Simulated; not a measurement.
Write the native input for the program that does the following.

```
Task                : density of states
Functional          : PBE
Potentials or basis : all-electron LAPW, scalar-relativistic
Cutoff              : 324 eV (chosen from the basis error)
Basis error allowed : 0.001 eV/atom
k mesh              : 10 × 10 × 10
Occupations         : fermi-dirac, width 0.01 eV
Spin                : collinear spin, ferromagnetic start
Starting moments    : [0.5, 0.0] μB
```

Crystal: BAs.

```xyz
2
Lattice="-0.0038 2.3649 2.3670 2.3750 -0.0627 2.4259 2.3326 2.3814 -0.0203" Properties=species:S:1:pos:R:3 pbc="T T T"
As    3.5278    3.5127    3.5795
B     0.0000    0.0000    0.0000
```

The cell isn't the ideal one: cell strained at random at fixed volume.

One way to write it, as run:

input.yaml

```yaml
crystal:
  lattice:
    - [-0.003837, 2.364909, 2.367026]
    - [2.374998, -0.062732, 2.425921]
    - [2.332593, 2.3814, -0.020328]
  atoms:
    - { symbol: As, position: [0.75, 0.75, 0.75], spin: 0.5 }
    - { symbol: B, position: [0.0, 0.0, 0.0] }
kpoints:
  mp_grid: { grid: [10, 10, 10] }
scf:
  occupations: { method: fermi_dirac, width: 0.01 }
hamiltonian:
  xc: pbe
  pseudopotentials: { kind: all_electron, lapw: { basis_error: 0.001 } }
magnetization:
  spin_polarized: true
output:
  forces: true
  stress: true
  eigenvalues: true
  dos: { projected: false, de: 0.1, e_range: [-10, 6] }
```

Potentials or basis: all-electron LAPW, scalar-relativistic.

The run is started by

```sh
$ dft run input.yaml --threads 1 --pin off --max-ram 2560MiB --backend cpu --events-out ev --progress --plain --runs-dir out
```

Results of the run:

```yaml
Pressure: 3.0 GPa
Largest_force: 0.269 eV/Å
Band_gap_on_the_k_mesh: 0.82 eV, indirect (least direct gap 2.58 eV)
Net_moment: 0.00 μB per cell
Absolute_moment: 0.00 μB per cell
```

Caveat: the starting moments weren't kept.

Run time: 6.7 min on 1 thread of Arm Neoverse V2, on a shared host, peak memory 1.2 GiB.
